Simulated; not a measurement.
**YSi2Os2: further runs on the relaxed cell**

One table from this session's results is given with a row withheld; the runs are named, their logs left out.

The COD entry's cell or inner coordinates are ideal or old and differ from later refinements, so a difference from it is no clean test against experiment.

Computed with an electronic-structure code (DFT PBEsol, scalar-relativistic, plane waves, PAW, unless a step's input says otherwise).

1 further run of the same task is left out (set aside as unsound or not needed). Runs told in other sessions of the task aren't counted.

### The structure to begin with

Symmetry: I4/mmm, No. 139, tetragonal system. Conventional cell: a = 4.127 Å, b = 4.127 Å, c = 9.638 Å, α = 90.00°, β = 90.00°, γ = 90.00°. Around Y (site symmetry 4/mmm) lie 10 Si at 3.17 to 3.59 Å and 8 Os at 3.17 Å. Si (site symmetry 4mm) has 4 Os at 2.38 Å and 1 Si at 2.45 Å and 4 Y at 3.17 Å in its first shell of neighbours. Os (site symmetry -4m2) is surrounded by 4 Si at 2.38 Å.

Structure file:

```xyz
5
Lattice="-2.0635 2.0635 4.8189 2.0635 -2.0635 4.8189 2.0635 2.0635 -4.8189" Properties=species:S:1:pos:R:3 pbc="T T T"
Y     0.0000    0.0000    0.0000
Si    0.0000    0.0000    3.5920
Si    0.0000    0.0000    6.0459
Os    0.0000    2.0635    2.4095
Os    2.0635    0.0000    2.4095
```

It is the result of an earlier relaxation at this level (volume 16.41 Å³/atom; gap on the mesh: none (metal)).

Set-up of the first run:

Contents of input.yaml:

```yaml
crystal:
  lattice:
    - [-2.0426277545, 2.0426277545, 4.7702561971]
    - [2.0426277545, -2.0426277545, 4.7702561971]
    - [2.0426277545, 2.0426277545, -4.7702561971]
  atoms:
    - { symbol: "Y", position: [0.0, 0.0, 0.0] }
    - { symbol: Si, position: [0.3726912547, 0.3726912547, 0.0] }
    - { symbol: Si, position: [0.6273087453, 0.6273087453, 0.0] }
    - { symbol: Os, position: [0.75, 0.25, 0.5] }
    - { symbol: Os, position: [0.25, 0.75, 0.5] }
basis:
  ecutwfc: 420
kpoints:
  mp_grid: { grid: [12, 12, 12] }
hamiltonian:
  xc: pbesol
scf:
  occupations: { method: gaussian, width: 0.1 }
output:
  forces: true
  stress: true
  eigenvalues: true
relax:
  adjacent_minimum: "off"
  f_tol: 0.01
  max_steps: 30
  cell: { stress_tol: 0.1, fix: [volume] }
```

Launch:

```
$ dft run input.yaml --threads 1 --pin off --max-ram 2560MiB --backend cpu --events-out ev --progress --plain --runs-dir out
```

Steps of the session up to this table: Volume × 0.97; Volume × 1.03; The cell scaled to 0.94 of its volume; Point at V/V0 = 1.06; Point at V/V0 = 0.91; Point at V/V0 = 1.10; The cell scaled to 0.88 of its volume.

One table of the session follows, with a row left open; its other results are not shown here.

It belongs to the step «Equation of state». 

```
volume (Å³/atom)  energy above the lowest point (meV/atom)  pressure (GPa)
          14.445                                     169.3           31.27
          14.938                                      89.2           21.27
          15.430                                      37.4           12.87
          15.922                                         ?               ?
          16.415                                       0.0           -0.01
          16.907                                       7.8           -4.98
          17.400                                      29.6           -9.08
          18.056                                      75.9          -13.33
```

**Question.** Estimate the row for volume (Å³/atom) = 15.922.

Worked estimate for «energy above the lowest point (meV/atom)». A straight line through the neighbours (15.430, 37.4) and (16.415, 0.0) gives 37.4 + (0.0 − 37.4) × (15.922 − 15.430) / (16.415 − 15.430) = 18.7; a parabola fitted to 4 rows on both sides gives 8.8.

**Answer.** energy above the lowest point (meV/atom): 8.9; pressure (GPa): 5.88. In «energy above the lowest point (meV/atom)» the line misses by +9.8 and the parabola by -0.1.

Wall times with 5 atoms in the input, where recorded: PBEsol fixed-volume relaxation (7 runs), 81 s to 1.9 min each; PBEsol cell relaxation, 97 s. They ran on one thread of Arm Neoverse V1 or Arm Neoverse V2. Each time covers all that its run computed. The hosts were shared, and the program was a development build.
